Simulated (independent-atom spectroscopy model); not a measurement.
**Microprobe k-ratios of Sr₂CuMoO₆**

Material: Sr₂CuMoO₆, density 5.585 g/cm³ (from a DFT-relaxed cell). k-ratios are calculated against notional pure-element standards by Monte Carlo with 8000 tracks; absorption is included, secondary fluorescence is not, and H to Be give no line. Absorption of lines under 1 keV comes from tables that are poor there, so their k-ratios are uncertain by tens of per cent; lines near an edge of the matrix are ill-defined too.

Beam 25 keV at normal incidence, take-off angle 52.5°.

```csv
line,mass share (%),k-ratio,k / mass fraction,escaping fraction,mean depth (nm)
Sr Lα,40.7,0.319,0.78,0.56,760
Cu Kα,14.8,0.142,0.96,0.96,610
Mo Lα,22.3,0.136,0.61,0.47,750
O Kα,22.3,0.0435,0.20,0.08,810
```

Run: 1.2 s of CPU time on 1 thread of Intel(R) Xeon(R) Processor @ 2.60GHz (shared host), peak memory 0.87 GiB. The time includes the standards where they had not yet been cached.
